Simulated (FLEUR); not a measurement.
Ti2Rh: equation of state with r2SCAN

Crystal: Ti2Rh.

```
Rh Ti
1.0
    -1.52600    1.52600    4.90797
     1.52600   -1.52600    4.90797
     1.52600    1.52600   -4.90797
Rh Ti
1 2
Direct
  0.00000 0.00000 0.00000
  0.33842 0.33842 0.00000
  0.66158 0.66158 0.00000
```

The cell comes from a database or a generator and needn't be the stable form of this composition.

```yaml
Program: FLEUR MaX-R8.1 (later development tree)
Task: equation of state
Functional: r2SCAN
Potentials_or_basis: all-electron
Basis: FLAPW
Kmax: 4.69 1/bohr
k_mesh: 12 × 12 × 12
Occupations: fermi-dirac, width 0.05 eV
Spin: no spin polarisation
Gmax: 14.5 1/bohr
Muffin-tin_radii: Rh 2.46, Ti 2.09 bohr
lmax: Rh 10, Ti 9
lnonsphr: Rh 10, Ti 9
Local_orbitals_a_species: Rh 5, Ti 5
```

```
Equilibrium volume                        : 15.20 Å³/atom
Bulk modulus at fixed shape and positions : 177 GPa
```

Energy against volume, from the lowest point:
```csv
volume (Å³/atom),energy (meV/atom)
14.324,31.02
14.629,12.76
15.239,0.00
15.848,14.00
16.153,29.39
```

Caveat: the meta-GGA is that of a development version, with a GGA for the radial functions and cores and without core tails; the cell was scaled at fixed shape and fractional positions, which overstates the stiffness of a crystal with free parameters, most of all of layers and chains.
